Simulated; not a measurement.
Sr2BN2Br (R-3m) from a database of computed structures at its r2SCAN geometry, run at 3 levels of theory. No spin polarisation and no zero-point or thermal motion.

The DDH-PBE0 input:
```yaml
crystal:
  lattice:
    - [2.0606627131, 1.1897241721, 8.8637721885]
    - [-2.0606627131, 1.1897241721, 8.8637721885]
    - [0.0, -2.3794483442, 8.8637721885]
  atoms:
    - { symbol: Sr, position: [0.2479665112, 0.2479665112, 0.2479665112] }
    - { symbol: Sr, position: [0.7520334888, 0.7520334888, 0.7520334888] }
    - { symbol: B, position: [0.5, 0.5, 0.5] }
    - { symbol: Br, position: [0.0, 0.0, 0.0] }
    - { symbol: "N", position: [0.4495463231, 0.4495463231, 0.4495463231] }
    - { symbol: "N", position: [0.5504536769, 0.5504536769, 0.5504536769] }
  host: atoms
kpoints:
  mp_grid: { grid: [4, 4, 4] }
  band_path:
    path:
      - [0.0, 0.0, 0.0]
      - [0.5, 0.5, 0.5]
      - [0.8213227489, 0.1786772511, 0.5]
      - [0.5, -0.1786772511, 0.1786772511]
      - [0.5, 0.0, 0.0]
      - [0.3393386256, -0.3393386256, 0.0]
      - [0.6606613744, 0.0, 0.3393386256]
      - [0.5, 0.0, 0.5]
      - [0.0, 0.0, 0.5]
    npoints: 1
hamiltonian:
  xc:
    exchange: pbe
    correlation: pbe
    exx: { coeff: inverse_dielectric }
scf:
  occupations: { method: fixed }
  n_extra_bands: 5
output:
  forces: true
  stress: true
  eigenvalues: true
```

Main results, then, where recorded, the levels near the gap in eV from the Fermi energy (columns number the bands from 0), one row a point of the path (Γ, T, H₂, H₀, L, S₀, S₂, F, L):
```
Crystal: 6 atoms, lattice volume = 130.384 Å³
Symmetry: 12 space group operations
Space group: R-3m (ITA 166)
```
```
ε∞ on k-mesh 4×4×4 of a primitive cell: xx 3.4594, yy 3.4594, zz 3.7920; 3/Tr ε∞, of that cell with its empty space = 0.28008960618566525
Basis set: ecut = 420 eV, 2519 PW (Γ), FFT grids on a1−a3, a2−a3, a3
k-points: 13 of 64
SCF 1 stopped early in 3 iterations: F = -10803.968434 eV  dr2 = 1.81e-4
SCF 2 stopped early in 7 iterations: F = -10811.615500 eV  dr2 = 3.81e-6
hybrid outer 1: dexx = +2.591e-2 eV, tail = 4.68e-5 eV
SCF 3 converged in 6 iterations: F = -10811.616060 eV  dr2 = 4.73e-10
hybrid outer 2: dexx = +2.038e-6 eV, tail = 2.78e-8 eV, Δε = 1.26e-3 eV, ΔF = 4.21e-3 eV/Å
Free energy (F): -10811.616061 eV
Fermi energy:    4.076607 eV
--- Forces (eV/Å), atoms counted from 1 ---
  atom   1  Sr      0.00000      0.00000    -0.01790
  atom   2  Sr      0.00000      0.00000      0.01790
  atom   3  B       0.00000      0.00000      0.00000
  atom   4  Br      0.00000      0.00000      0.00000
  atom   5  N       0.00000      0.00000      0.25189
  atom   6  N       0.00000      0.00000    -0.25189
--- Stress (GPa, compression-positive) ---
       -0.055634       0.000000       0.000000
        0.000000      -0.055634       0.000000
        0.000000       0.000000      -0.576866
  P = ⅓ Tr σ = -0.2294 GPa (-2.294 kbar)
```
```tsv
band_15	band_16	band_17	band_18	band_19	band_20	band_21	band_22
-2.478	-2.148	-2.148	-0.491	-0.491	4.465	6.165	7.848
-2.497	-2.495	-2.495	-0.371	-0.371	5.200	5.646	6.972
-2.827	-2.767	-2.634	-0.272	-0.215	6.537	7.001	7.365
-2.827	-2.767	-2.634	-0.272	-0.215	6.537	7.001	7.365
-2.839	-2.682	-2.381	-0.455	0.000	6.058	6.653	6.914
-2.822	-2.776	-2.633	-0.260	-0.227	6.544	7.007	7.302
-2.822	-2.776	-2.633	-0.260	-0.227	6.544	7.007	7.302
-2.872	-2.612	-2.339	-0.590	-0.011	6.067	6.822	6.980
-2.839	-2.682	-2.381	-0.455	0.000	6.058	6.653	6.914
```

With DDH-PBE0 the valence top lies at L and the conduction bottom at Γ, 4.46 eV higher; the smallest vertical gap, at Γ, is 4.96 eV.

PBE0. Against the first input these blocks differ (the band path and keys that only write files left aside):
```yaml
hamiltonian:
  xc: pbe0
```
(crystal.host left out)

```
Basis set: ecut = 420 eV, 2519 PW (Γ), FFT grids on a1−a2, a2, −a2+a3
k-points: 13 of 64
SCF 1 stopped early in 3 iterations: F = -10803.969229 eV  dr2 = 1.58e-4
SCF 2 stopped early in 7 iterations: F = -10810.779762 eV  dr2 = 1.94e-6
hybrid outer 1: dexx = +1.871e-2 eV, tail = 2.91e-5 eV
SCF 3 converged in 5 iterations: F = -10810.780158 eV  dr2 = 3.62e-9
hybrid outer 2: dexx = +9.949e-7 eV, tail = 2.10e-8 eV, Δε = 9.39e-4 eV, ΔF = 3.69e-3 eV/Å
Free energy (F): -10810.780159 eV
Fermi energy:    4.218194 eV
--- Forces (eV/Å), atoms counted from 1 ---
  atom   1  Sr      0.00000      0.00000    -0.01912
  atom   2  Sr      0.00000      0.00000      0.01912
  atom   3  B       0.00000      0.00000      0.00000
  atom   4  Br      0.00000      0.00000      0.00000
  atom   5  N       0.00000      0.00000      0.18841
  atom   6  N       0.00000      0.00000    -0.18841
--- Stress (GPa, compression-positive) ---
        0.023875       0.000000       0.000000
        0.000000       0.023875       0.000000
        0.000000       0.000000      -0.301119
  P = ⅓ Tr σ = -0.0845 GPa (-0.845 kbar)
```
```tsv
band_15	band_16	band_17	band_18	band_19	band_20	band_21	band_22
-2.448	-2.133	-2.133	-0.489	-0.489	4.244	5.942	7.596
-2.484	-2.469	-2.469	-0.370	-0.370	4.980	5.418	6.740
-2.800	-2.739	-2.594	-0.269	-0.213	6.299	6.758	7.119
-2.800	-2.739	-2.594	-0.269	-0.213	6.299	6.758	7.119
-2.824	-2.642	-2.356	-0.451	0.000	5.827	6.417	6.679
-2.793	-2.749	-2.593	-0.257	-0.224	6.306	6.764	7.057
-2.793	-2.749	-2.593	-0.257	-0.224	6.306	6.764	7.057
-2.855	-2.572	-2.316	-0.586	-0.011	5.838	6.578	6.746
-2.824	-2.642	-2.356	-0.451	0.000	5.827	6.417	6.679
```

The PBE0 gap is indirect, 4.24 eV (L to Γ), below the direct gap of 4.73 eV at Γ. The mean stress, -0.1 GPa, is small, and the program warns that its thresholds are loose for a hybrid's stress.

**Question.** In the first input these blocks are replaced (the band path and keys that only write files left aside):
```yaml
hamiltonian:
  xc: r2scan0
```
(crystal.host left out)
What comes out?

**Answer.**
```
Basis set: ecut = 500 eV, 3339 PW (Γ), FFT grids on a1−a3, a2−a3, a3
k-points: 13 of 64
SCF 1 stopped early in 4 iterations: F = -10838.960757 eV  dr2 = 6.43e-5
SCF 2 stopped early in 6 iterations: F = -10837.347707 eV  dr2 = 1.39e-6
hybrid outer 1: dexx = +9.244e-3 eV, tail = 1.68e-5 eV
SCF 3 converged in 5 iterations: F = -10837.347981 eV  dr2 = 1.12e-9
hybrid outer 2: dexx = +4.707e-7 eV, tail = 8.79e-9 eV, Δε = 5.34e-4 eV, ΔF = 3.73e-3 eV/Å
Free energy (F): -10837.347981 eV
Fermi energy:    4.068839 eV
--- Forces (eV/Å), atoms counted from 1 ---
  atom   1  Sr      0.00000      0.00000      0.01230
  atom   2  Sr      0.00000      0.00000    -0.01230
  atom   3  B       0.00000      0.00000      0.00000
  atom   4  Br      0.00000      0.00000      0.00000
  atom   5  N       0.00000      0.00000      0.41552
  atom   6  N       0.00000      0.00000    -0.41552
--- Stress (GPa, compression-positive) ---
       -0.283728       0.000000       0.000000
        0.000000      -0.283728       0.000000
        0.000000       0.000000      -1.509835
  P = ⅓ Tr σ = -0.6924 GPa (-6.924 kbar)
```
```tsv
band_15	band_16	band_17	band_18	band_19	band_20	band_21	band_22
-2.535	-2.210	-2.210	-0.488	-0.488	4.448	6.180	7.908
-2.586	-2.518	-2.518	-0.375	-0.375	5.132	5.719	7.003
-2.860	-2.797	-2.671	-0.271	-0.214	6.566	6.987	7.380
-2.860	-2.797	-2.671	-0.271	-0.214	6.566	6.987	7.380
-2.933	-2.716	-2.405	-0.458	0.000	6.061	6.700	6.906
-2.853	-2.808	-2.671	-0.259	-0.226	6.574	6.994	7.315
-2.853	-2.808	-2.671	-0.259	-0.226	6.574	6.994	7.315
-2.960	-2.647	-2.369	-0.588	-0.010	6.083	6.806	7.017
-2.933	-2.716	-2.405	-0.458	0.000	6.061	6.700	6.906
```
With r2SCAN0 the valence top lies at L and the conduction bottom at Γ, 4.45 eV higher; the smallest vertical gap, at Γ, is 4.94 eV. The mean pressure at these positions is -0.7 GPa, compression counted positive. (The program warns that its thresholds are loose for a hybrid's stress.)

Totals of different functionals can't be compared.

Spin-orbit coupling is left out.

Run times: 7 timed runs behind this (inputs of 6 atoms) needed 5.9 s to 2 min of wall time each (median 79 s), on 4 threads of Arm Neoverse V1. For example: PBE band structure, 5.9 s; PBE relaxation, 9.5 s; r2SCAN relaxation, 26 s; PBE0 single point, 83 s; r2SCAN0 single point, 2 min. Launch command: `dft run input.yaml --threads 4 --pin off --max-ram 5529MiB --backend cpu --events-out ev --progress --plain --runs-dir out`. Each time covers all that its run computed. The machines were shared with other jobs. The program was a development build.
